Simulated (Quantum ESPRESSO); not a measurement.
# BaFeO3 (Pm-3m) in Quantum ESPRESSO: further runs, part 2 of 2

Quantum ESPRESSO 7.5. Earlier steps stand in the parts before.

## Step 3: Single point, LDA, collinear spin, ferromagnetic start, 12.21 Å³/atom

Input file pw.in:

```
&CONTROL
  calculation = 'scf'
  prefix = 'pwscf'
  outdir = './tmp'
  pseudo_dir = './pseudo'
  tprnfor = .true.
  tstress = .true.
  disk_io = 'nowf'
/
&SYSTEM
  ibrav = 0
  nat = 5
  ntyp = 3
  ecutwfc = 56
  ecutrho = 448
  nbnd = 34
  occupations = 'smearing'
  smearing = 'fd'
  degauss = 0.00367493
  nspin = 2
  starting_magnetization(1) = 0
  starting_magnetization(2) = 0.1875
  starting_magnetization(3) = 0
/
&ELECTRONS
  conv_thr = 1d-09
  electron_maxstep = 120
  mixing_beta = 0.3
/
ATOMIC_SPECIES
Ba   137.3270 ba_lda_v1.uspp.F.UPF
Fe    55.8450 fe_lda_v1.5.uspp.F.UPF
O     15.9990 o_lda_v1.2.uspp.F.UPF
CELL_PARAMETERS angstrom
   3.9379361570    0.0000000000    0.0000000000
   0.0000000000    3.9379361570    0.0000000000
   0.0000000000    0.0000000000    3.9379361570
ATOMIC_POSITIONS crystal
Ba     0.0000000000    0.0000000000    0.0000000000
Fe     0.5000000000    0.5000000000    0.5000000000
O      0.5000000000    0.0000000000    0.5000000000
O      0.0000000000    0.5000000000    0.5000000000
O      0.5000000000    0.5000000000    0.0000000000
K_POINTS automatic
7 7 7 0 0 0
```

Potentials or basis: GBRV 1.5 LDA.

Launch:

```bash
$ OMP_NUM_THREADS=1 mpirun -n 2 pw.x -nk 2 -in pw.in > pw.out
```

pw.out:

```text
This program is part of the open-source Quantum ESPRESSO suite
     for quantum simulation of materials; please cite
         "P. Giannozzi et al., J. Phys.:Condens. Matter 21 395502 (2009);
         "P. Giannozzi et al., J. Phys.:Condens. Matter 29 465901 (2017);
         "P. Giannozzi et al., J. Chem. Phys. 152 154105 (2020);
     in publications or presentations arising from this work. More details at

     Message from routine setup:
     using ibrav=0 with symmetry is DISCOURAGED, use correct ibrav instead

     K-points division:     npool     =       2
     Subspace diagonalization in iterative solution of the eigenvalue problem:
     a serial algorithm will be used

     G-vector sticks info
     --------------------
     sticks:   dense  smooth     PW     G-vecs:    dense   smooth      PW
     Sum        1977     989    293                65867    23439    3743

     Using Slab Decomposition

     bravais-lattice index     =            0
     lattice parameter (alat)  =       7.4416  a.u.
     unit-cell volume          =     412.1000 (a.u.)^3
     number of atoms/cell      =            5
     number of atomic types    =            3
     number of electrons       =        44.00
     number of Kohn-Sham states=           34
     kinetic-energy cutoff     =      56.0000  Ry
     charge density cutoff     =     448.0000  Ry
     scf convergence threshold =      1.0E-09
     mixing beta               =       0.3000
     number of iterations used =            8  plain     mixing
     Exchange-correlation= SLA  PZ   NOGX NOGC
                           (   1   1   0   0   0   0   0)

     celldm(1)=   7.441621  celldm(2)=   0.000000  celldm(3)=   0.000000
     celldm(4)=   0.000000  celldm(5)=   0.000000  celldm(6)=   0.000000

     crystal axes: (cart. coord. in units of alat)
               a(1) = (   1.000000   0.000000   0.000000 )
               a(2) = (   0.000000   1.000000   0.000000 )
               a(3) = (   0.000000   0.000000   1.000000 )

     reciprocal axes: (cart. coord. in units 2 pi/alat)
               b(1) = (  1.000000  0.000000  0.000000 )
               b(2) = (  0.000000  1.000000  0.000000 )
               b(3) = (  0.000000  0.000000  1.000000 )

     PseudoPot. # 1 for Ba read from file:
     ba_lda_v1.uspp.F.UPF
     Pseudo is Ultrasoft + core correction, Zval = 10.0
     Generated by new atomic code, or converted to UPF format
     Using radial grid of  907 points,  7 beta functions with:
                l(1) =   0
                l(2) =   0
                l(3) =   1
                l(4) =   1
                l(5) =   2
                l(6) =   2
                l(7) =   3
     Q(r) pseudized with  6 coefficients,  rinner =    1.700   1.700   1.700
                                                       1.700   1.700   1.700
                                                       1.700

     PseudoPot. # 2 for Fe read from file:
     fe_lda_v1.5.uspp.F.UPF
     Pseudo is Ultrasoft + core correction, Zval = 16.0
     Generated by new atomic code, or converted to UPF format
     Using radial grid of  861 points,  6 beta functions with:
                l(1) =   0
                l(2) =   0
                l(3) =   1
                l(4) =   1
                l(5) =   2
                l(6) =   2
     Q(r) pseudized with  8 coefficients,  rinner =    1.000   1.000   1.000
                                                       1.000   1.000

     PseudoPot. # 3 for O  read from file:
     o_lda_v1.2.uspp.F.UPF
     Pseudo is Ultrasoft + core correction, Zval =  6.0
     Generated by new atomic code, or converted to UPF format
     Using radial grid of  737 points,  5 beta functions with:
                l(1) =   0
                l(2) =   0
                l(3) =   1
                l(4) =   1
                l(5) =   2
     Q(r) pseudized with  8 coefficients,  rinner =    0.900   0.900   0.900
                                                       0.900   0.900

     atomic species   valence    mass     pseudopotential
     Ba               10.00   137.32700     Ba( 1.00)
     Fe               16.00    55.84500     Fe( 1.00)
     O                 6.00    15.99900     O ( 1.00)

     Starting magnetic structure
     atomic species   magnetization
     Ba              0.000
     Fe              0.188
     O               0.000

     48 Sym. Ops., with inversion, found

   Cartesian axes

     site n.     atom                  positions (alat units)
         1        Ba     tau(   1) = (   0.0000000   0.0000000   0.0000000  )
         2        Fe     tau(   2) = (   0.5000000   0.5000000   0.5000000  )
         3        O      tau(   3) = (   0.5000000   0.0000000   0.5000000  )
         4        O      tau(   4) = (   0.0000000   0.5000000   0.5000000  )
         5        O      tau(   5) = (   0.5000000   0.5000000   0.0000000  )

     number of k points=    20  Fermi-Dirac smearing, width (Ry)=  0.0037
                       cart. coord. in units 2pi/alat
        k(    1) = (   0.0000000   0.0000000   0.0000000), wk =   0.0029155
        k(    2) = (   0.0000000   0.0000000   0.1428571), wk =   0.0174927
        k(    3) = (   0.0000000   0.0000000   0.2857143), wk =   0.0174927
        k(    4) = (   0.0000000   0.0000000   0.4285714), wk =   0.0174927
        k(    5) = (   0.0000000   0.1428571   0.1428571), wk =   0.0349854
        k(    6) = (   0.0000000   0.1428571   0.2857143), wk =   0.0699708
[... 12 lines left out ...]
        k(   19) = (   0.2857143   0.4285714   0.4285714), wk =   0.0699708
        k(   20) = (   0.4285714   0.4285714   0.4285714), wk =   0.0233236

     Dense  grid:    65867 G-vectors     FFT dimensions: (  54,  54,  54)

     Smooth grid:    23439 G-vectors     FFT dimensions: (  36,  36,  36)

     Check: negative core charge=   -0.000013
     Generating pointlists ...
     new r_m :   0.2917 (alat units)  2.1706 (a.u.) for type    1
     new r_m :   0.2063 (alat units)  1.5348 (a.u.) for type    2
     new r_m :   0.2063 (alat units)  1.5348 (a.u.) for type    3

     Initial potential from superposition of free atoms

     starting charge      42.9873, renormalised to      44.0000

     negative rho (up, down):  5.005E-02 5.007E-02
     Starting wfcs are   38 randomized atomic wfcs

     Self-consistent Calculation

     iteration #  1     ecut=    56.00 Ry     beta= 0.30
     Davidson diagonalization with overlap
     ethr =  1.00E-02,  avg # of iterations =  5.2

     negative rho (up, down):  4.826E-02 4.828E-02

     total energy              =    -417.48810681 Ry
     estimated scf accuracy    <       1.08646860 Ry

     total magnetization       =     3.73 Bohr mag/cell
     absolute magnetization    =     3.76 Bohr mag/cell
[... 169 lines left out ...]
     iteration # 16     ecut=    56.00 Ry     beta= 0.30
     Davidson diagonalization with overlap
     ethr =  4.71E-12,  avg # of iterations =  1.3

     negative rho (up, down):  4.450E-02 4.437E-02

     Magnetic moment per site  (integrated on atomic sphere of radius R)
     atom   1 (R=0.292)  charge=  6.7566  magn=  0.0177
     atom   2 (R=0.206)  charge= 12.9844  magn=  2.8550
     atom   3 (R=0.206)  charge=  5.3283  magn=  0.1977
     atom   4 (R=0.206)  charge=  5.3283  magn=  0.1977
     atom   5 (R=0.206)  charge=  5.3283  magn=  0.1977

     End of self-consistent calculation

 ------ SPIN UP ------------

          k = 0.0000 0.0000 0.0000 (  2945 PWs)   bands (ev):

   -78.5636 -44.9242 -44.9242 -44.9242 -14.1133  -6.9406  -5.8691  -5.8691
     0.6743   0.6743   0.6743   6.8911   6.8911   6.8911   7.3295   7.3295
     7.3295   8.4842   8.4842   8.8860   8.8860   8.8860   9.9107   9.9107
     9.9107  15.4918  15.4918  17.4555  18.7309  18.7309  18.7309  21.2921
    22.2723  22.2724

          k = 0.0000 0.0000 0.1429 (  2910 PWs)   bands (ev):
[... 145 lines left out ...]
   -78.5637 -44.9249 -44.9249 -44.9249 -13.7656  -6.1553  -6.0424  -6.0424
    -0.0809  -0.0809   0.0527   4.1550   4.7891   4.7891   6.3763   6.4986
     6.4986   9.8481   9.8481   9.9427  10.0674  10.1584  10.1584  12.8764
    12.8764  17.5027  17.5330  17.5330  20.5955  20.5955  21.3226  21.6611
    21.8275  21.8276

 ------ SPIN DOWN ----------

          k = 0.0000 0.0000 0.0000 (  2945 PWs)   bands (ev):

   -74.8667 -41.3637 -41.3637 -41.3637 -14.0871  -6.5991  -5.4737  -5.4737
     0.7205   0.7205   0.7205   7.1875   7.1875   7.1875   9.2876   9.2876
     9.2876  10.2771  10.2771  10.2771  10.2868  10.2868  10.2868  11.4530
    11.4530  15.5543  15.5543  17.8252  18.9357  18.9357  18.9357  21.9359
    22.3127  22.3127

          k = 0.0000 0.0000 0.1429 (  2910 PWs)   bands (ev):
[... 145 lines left out ...]
   -74.8668 -41.3649 -41.3649 -41.3649 -13.7494  -5.7985  -5.6807  -5.6807
    -0.0060  -0.0060   0.1266   4.5154   6.1526   6.1526   7.7394   7.9256
     7.9256  10.2899  10.2899  10.3811  12.2181  12.2371  12.2371  14.8501
    14.8501  17.6396  17.6713  17.6713  20.6482  20.6482  21.3631  21.7183
    21.8509  21.8509

     the Fermi energy is    10.7316 ev

!    total energy              =    -417.82107238 Ry
     estimated scf accuracy    <          2.5E-11 Ry
     smearing contrib. (-TS)   =      -0.00068191 Ry
     internal energy E=F+TS    =    -417.82039047 Ry

     The total energy is F=E-TS. E is the sum of the following terms:
     one-electron contribution =    -202.74668096 Ry
     hartree contribution      =     126.95674048 Ry
     xc contribution           =     -78.12088045 Ry
     ewald contribution        =    -263.90956954 Ry

     total magnetization       =     3.79 Bohr mag/cell
     absolute magnetization    =     3.82 Bohr mag/cell

     convergence has been achieved in  16 iterations

     negative rho (up, down):  4.450E-02 4.437E-02

     Forces acting on atoms (cartesian axes, Ry/au):

     atom    1 type  1   force =     0.00000000    0.00000000    0.00000000
     atom    2 type  2   force =     0.00000000    0.00000000    0.00000000
     atom    3 type  3   force =     0.00000000    0.00000000    0.00000000
     atom    4 type  3   force =     0.00000000    0.00000000    0.00000000
     atom    5 type  3   force =     0.00000000    0.00000000    0.00000000

     Total force =     0.000000     Total SCF correction =     0.000000

     Computing stress (Cartesian axis) and pressure

     negative rho (up, down):  4.450E-02 4.437E-02
          total   stress  (Ry/bohr**3)                   (kbar)     P=      -88.57
  -0.00060209   0.00000000   0.00000000          -88.57        0.00        0.00
   0.00000000  -0.00060209   0.00000000            0.00      -88.57        0.00
   0.00000000   0.00000000  -0.00060209            0.00        0.00      -88.57

=------------------------------------------------------------------------------=
   JOB DONE.
=------------------------------------------------------------------------------=
```

Run time: 56 s. Hardware: 2 MPI ranks of Arm Neoverse V2, shared host; peak memory 0.62 GiB.

Results:

* Free energy: -5684.7453 eV
* Pressure: -8.9 GPa
* Band gap on the k mesh: none (metal or under the smearing width)
* Net moment: 3.79 μB per cell
* Absolute moment: 3.82 μB per cell
* Site moments: Ba +0.02; Fe +2.85; O +0.20 μB
* Valence electrons inside the program's atomic spheres: Ba 6.76; Fe 12.98; O 5.33

Caveat: a cell with one magnetic atom can't hold antiferromagnetic order, which such compounds often take; semilocal functionals often make such compounds metallic where correlation or magnetic order opens a gap, which also shifts bond lengths.

## Step 4: Single point, LDA, collinear spin, ferromagnetic start, 12.47 Å³/atom

Changes to pw.in since step 3:

```diff
@@ -34,5 +34,5 @@
 CELL_PARAMETERS angstrom
-   3.9379361570    0.0000000000    0.0000000000
-   0.0000000000    3.9379361570    0.0000000000
-   0.0000000000    0.0000000000    3.9379361570
+   3.9656690155    0.0000000000    0.0000000000
+   0.0000000000    3.9656690155    0.0000000000
+   0.0000000000    0.0000000000    3.9656690155
 ATOMIC_POSITIONS crystal
```

Launch:

```bash
$ OMP_NUM_THREADS=1 mpirun -n 2 pw.x -nk 2 -in pw.in > pw.out
```

Wall time 51 s (2 MPI ranks of Arm Neoverse V2, shared host); peak memory 0.66 GiB.

The run converged. Its results:

```
Free energy                                           : -5684.6636 eV
Pressure                                              : -11.6 GPa
Band gap on the k mesh                                : none (metal or under the smearing width)
Net moment                                            : 3.81 μB per cell
Absolute moment                                       : 3.84 μB per cell
Site moments                                          : Ba +0.02; Fe +2.89; O +0.20 μB
Valence electrons inside the program's atomic spheres : Ba 6.80; Fe 13.01; O 5.35
```

Caveat: a cell with one magnetic atom can't hold antiferromagnetic order, which such compounds often take; semilocal functionals often make such compounds metallic where correlation or magnetic order opens a gap, which also shifts bond lengths.

## Step 5: Single point, LDA, collinear spin, ferromagnetic start, 12.73 Å³/atom

Changes to pw.in since step 4:

```diff
@@ -34,5 +34,5 @@
 CELL_PARAMETERS angstrom
-   3.9656690155    0.0000000000    0.0000000000
-   0.0000000000    3.9656690155    0.0000000000
-   0.0000000000    0.0000000000    3.9656690155
+   3.9930193213    0.0000000000    0.0000000000
+   0.0000000000    3.9930193213    0.0000000000
+   0.0000000000    0.0000000000    3.9930193213
 ATOMIC_POSITIONS crystal
```

Launch:

```bash
$ OMP_NUM_THREADS=1 mpirun -n 2 pw.x -nk 2 -in pw.in > pw.out
```

It took 48 s on 2 MPI ranks of Arm Neoverse V2, shared host; peak memory 0.64 GiB.

Results (log left out):

```
Free energy                                           : -5684.5608 eV
Pressure                                              : -14.1 GPa
Band gap on the k mesh                                : none (metal or under the smearing width)
Net moment                                            : 3.83 μB per cell
Absolute moment                                       : 3.87 μB per cell
Site moments                                          : Ba +0.02; Fe +2.92; O +0.19 μB
Valence electrons inside the program's atomic spheres : Ba 6.83; Fe 13.04; O 5.37
```

Caveat: a cell with one magnetic atom can't hold antiferromagnetic order, which such compounds often take; semilocal functionals often make such compounds metallic where correlation or magnetic order opens a gap, which also shifts bond lengths.

## Step 6: Single point, LDA, collinear spin, ferromagnetic start, 12.99 Å³/atom

Changes to pw.in since step 5:

```diff
@@ -34,5 +34,5 @@
 CELL_PARAMETERS angstrom
-   3.9930193213    0.0000000000    0.0000000000
-   0.0000000000    3.9930193213    0.0000000000
-   0.0000000000    0.0000000000    3.9930193213
+   4.0200000000    0.0000000000    0.0000000000
+   0.0000000000    4.0200000000    0.0000000000
+   0.0000000000    0.0000000000    4.0200000000
 ATOMIC_POSITIONS crystal
```

Potentials or basis: GBRV 1.5 LDA.

Launch:

```bash
$ OMP_NUM_THREADS=1 mpirun -n 2 pw.x -nk 2 -in pw.in > pw.out
```

Run time: 57 s. Hardware: 2 MPI ranks of Arm Neoverse V2, shared host; peak memory 0.66 GiB.

It converged, with:

* Free energy: -5684.4394 eV
* Pressure: -16.2 GPa
* Band gap on the k mesh: none (metal or under the smearing width)
* Net moment: 3.85 μB per cell
* Absolute moment: 3.89 μB per cell
* Site moments: Ba +0.01; Fe +2.95; O +0.19 μB
* Valence electrons inside the program's atomic spheres: Ba 6.87; Fe 13.07; O 5.39

Caveat: a cell with one magnetic atom can't hold antiferromagnetic order, which such compounds often take; semilocal functionals often make such compounds metallic where correlation or magnetic order opens a gap, which also shifts bond lengths.

## Step 7: Single point, LDA, collinear spin, ferromagnetic start, 13.25 Å³/atom

Changes to pw.in since step 6:

```diff
@@ -34,5 +34,5 @@
 CELL_PARAMETERS angstrom
-   4.0200000000    0.0000000000    0.0000000000
-   0.0000000000    4.0200000000    0.0000000000
-   0.0000000000    0.0000000000    4.0200000000
+   4.0466232924    0.0000000000    0.0000000000
+   0.0000000000    4.0466232924    0.0000000000
+   0.0000000000    0.0000000000    4.0466232924
 ATOMIC_POSITIONS crystal
```

Launch:

```bash
$ OMP_NUM_THREADS=1 mpirun -n 2 pw.x -nk 2 -in pw.in > pw.out
```

It took 54 s on 2 MPI ranks of Arm Neoverse V2, shared host; peak memory 0.68 GiB.

It converged, with:

```yaml
Free_energy: -5684.3015 eV
Pressure: -18.1 GPa
Band_gap_on_the_k_mesh: none (metal or under the smearing width)
Net_moment: 3.86 μB per cell
Absolute_moment: 3.90 μB per cell
Site_moments: Ba +0.01; Fe +2.98; O +0.19 μB
Valence_electrons_inside_the_program's_atomic_spheres: Ba 6.91; Fe 13.09; O 5.40
```

Caveat: a cell with one magnetic atom can't hold antiferromagnetic order, which such compounds often take; semilocal functionals often make such compounds metallic where correlation or magnetic order opens a gap, which also shifts bond lengths.

## Step 8: Single point, LDA, collinear spin, ferromagnetic start, 13.51 Å³/atom

Changes to pw.in since step 7:

```diff
@@ -34,5 +34,5 @@
 CELL_PARAMETERS angstrom
-   4.0466232924    0.0000000000    0.0000000000
-   0.0000000000    4.0466232924    0.0000000000
-   0.0000000000    0.0000000000    4.0466232924
+   4.0729008034    0.0000000000    0.0000000000
+   0.0000000000    4.0729008034    0.0000000000
+   0.0000000000    0.0000000000    4.0729008034
 ATOMIC_POSITIONS crystal
```

Launch:

```bash
$ OMP_NUM_THREADS=1 mpirun -n 2 pw.x -nk 2 -in pw.in > pw.out
```

Run time: 57 s. Hardware: 2 MPI ranks of Arm Neoverse V2, shared host; peak memory 0.68 GiB.

Results (log left out):

```
Free energy                                           : -5684.1494 eV
Pressure                                              : -19.7 GPa
Band gap on the k mesh                                : none (metal or under the smearing width)
Net moment                                            : 3.88 μB per cell
Absolute moment                                       : 3.92 μB per cell
Site moments                                          : Ba +0.01; Fe +3.00; O +0.19 μB
Valence electrons inside the program's atomic spheres : Ba 6.94; Fe 13.12; O 5.42
```

Caveat: a cell with one magnetic atom can't hold antiferromagnetic order, which such compounds often take; semilocal functionals often make such compounds metallic where correlation or magnetic order opens a gap, which also shifts bond lengths.

## Step 9: Single point, LDA, collinear spin, ferromagnetic start, 13.77 Å³/atom

Changes to pw.in since step 8:

```diff
@@ -34,5 +34,5 @@
 CELL_PARAMETERS angstrom
-   4.0729008034    0.0000000000    0.0000000000
-   0.0000000000    4.0729008034    0.0000000000
-   0.0000000000    0.0000000000    4.0729008034
+   4.0988435461    0.0000000000    0.0000000000
+   0.0000000000    4.0988435461    0.0000000000
+   0.0000000000    0.0000000000    4.0988435461
 ATOMIC_POSITIONS crystal
```

Potentials or basis: GBRV 1.5 LDA.

Launch:

```bash
$ OMP_NUM_THREADS=1 mpirun -n 2 pw.x -nk 2 -in pw.in > pw.out
```

Run time: 61 s. Hardware: 2 MPI ranks of Arm Neoverse V2, shared host; peak memory 0.68 GiB.

Results (log left out):

* Free energy: -5683.9848 eV
* Pressure: -21.2 GPa
* Band gap on the k mesh: none (metal or under the smearing width)
* Net moment: 3.89 μB per cell
* Absolute moment: 3.94 μB per cell
* Site moments: Ba +0.01; Fe +3.02; O +0.19 μB
* Valence electrons inside the program's atomic spheres: Ba 6.97; Fe 13.14; O 5.44

Caveat: a cell with one magnetic atom can't hold antiferromagnetic order, which such compounds often take; semilocal functionals often make such compounds metallic where correlation or magnetic order opens a gap, which also shifts bond lengths.

## Step 10: Equation of state, LDA, collinear spin, ferromagnetic start

No new run: the results of the series are fitted here.

What came out:

```
Equilibrium volume : 11.57 Å³/atom (rough: see the caveat)
Bulk modulus       : 182 GPa (rough)
```

Energy against volume, from the lowest point:
```tsv
volume (Å³/atom)	energy (meV/atom)
12.213	0.00
12.473	16.33
12.733	36.90
12.993	61.18
13.253	88.75
13.513	119.18
13.773	152.09
```

Caveat: the minimum lies near or beyond the end of the volumes run.
